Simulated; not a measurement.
**ThPd2B2C (ThB2Pd2C-type): a single-point run**

Aim: a sound single-point run of ThPd2B2C (ThB2Pd2C-type). The structure is shown as the input types it.

Method: DFT PBE, scalar-relativistic, plane waves, PAW.

21 further runs of the same task are left out: 21 set aside as unsound or not needed.

## Step 1: The system as given

Symmetry: I4/mmm, No. 139, tetragonal system. The conventional cell has a = 3.848 Å, b = 3.848 Å, c = 10.783 Å, α = 90.00°, β = 90.00°, γ = 90.00°. B (site symmetry 4mm) is surrounded by 1 C at 1.49 Å. Around C (site symmetry 4/mmm) lie 2 B at 1.49 Å. Pd (site symmetry -4m2) is surrounded by 4 B at 2.27 Å. Around Th (site symmetry 4/mmm) lie 4 C at 2.72 Å and 8 B at 3.10 Å.

Coordinates:

```cif
data_structure
_symmetry_space_group_name_H-M 'I4/mmm'
_symmetry_Int_Tables_number 139
_cell_length_a 3.8477
_cell_length_b 3.8477
_cell_length_c 10.7834
_cell_angle_alpha 90.000
_cell_angle_beta 90.000
_cell_angle_gamma 90.000
_cell_volume 159.65
loop_
_atom_site_label
_atom_site_type_symbol
_atom_site_symmetry_multiplicity
_atom_site_Wyckoff_symbol
_atom_site_fract_x
_atom_site_fract_y
_atom_site_fract_z
_atom_site_occupancy
B1 B 4 e 0.00000 0.00000 0.13803 1
C1 C 2 a 0.00000 0.00000 0.00000 1
Pd1 Pd 4 d 0.00000 0.50000 0.25000 1
Th1 Th 2 b 0.50000 0.50000 0.00000 1
```

## Step 2: The run

Input file input.yaml:

```yaml
crystal:
  lattice:
    - [-1.923868951714, 1.923868951714, 5.391688210053]
    - [1.923868951714, -1.923868951714, 5.391688210053]
    - [1.923868951714, 1.923868951714, -5.391688210053]
  atoms:
    - { symbol: B, position: [0.1380338527416, 0.1380338527416, 2.498402472158e-35] }
    - { symbol: B, position: [0.8619661472584, 0.8619661472584, 5.503179026678e-35] }
    - { symbol: C, position: [-1.675792899203e-21, -1.675792899203e-21, -5.87776323679e-35] }
    - { symbol: Pd, position: [0.75, 0.25, 0.5] }
    - { symbol: Pd, position: [0.25, 0.75, 0.5] }
    - { symbol: Th, position: [0.5, 0.5, 5.222778948335e-35] }
basis:
  ecutwfc: "30 meV"
  ecutrho_ratio: 4
kpoints:
  mp_grid: { grid: [8, 8, 8] }
hamiltonian:
  xc: pbe
scf:
  occupations: { method: gaussian, width: 0.05 }
  max_iter: 75
output:
  forces: true
  stress: true
```

Launch:

```
> dft run input.yaml --threads 8 --pin off --max-ram 12288MiB --backend cpu --events-out ev --progress --plain --runs-dir out
```

Output:

```text
Error: inconsistent input (basis.ecutwfc, kpoints): the smallest per-k basis holds n_pw = 0 plane waves (k-point 1, counted from 0 among those solved) but the deck needs at least 30 band(s) per channel, and no run solves more bands than the smallest per-k basis has plane waves; raise basis.ecutwfc until the smallest per-k basis, which caps the automatic band count, holds at least 30 plane waves
```

Run time: 0.07 s. Hardware: 8 threads of Arm Neoverse V1, shared host; peak memory 0.085 GiB.

## Step 3: Diagnosis

Nothing was computed: the input was turned down at the start. It says: «inconsistent input (basis.ecutwfc, kpoints): the smallest per-k basis holds n_pw = 0 plane waves (k-point 1, counted from 0 among those solved) but the deck needs at least 30 band(s) per channel ...»

The unit is at fault. At this value the smallest basis holds 0 plane waves, fewer than the 30 bands to be solved.

What to do: mend the unit.

## Step 4: What came out

| quantity | value |
| --- | --- |
| ending | refused |
| cause | wrong unit |

**Reading.** The run has to be repeated with the input mended.
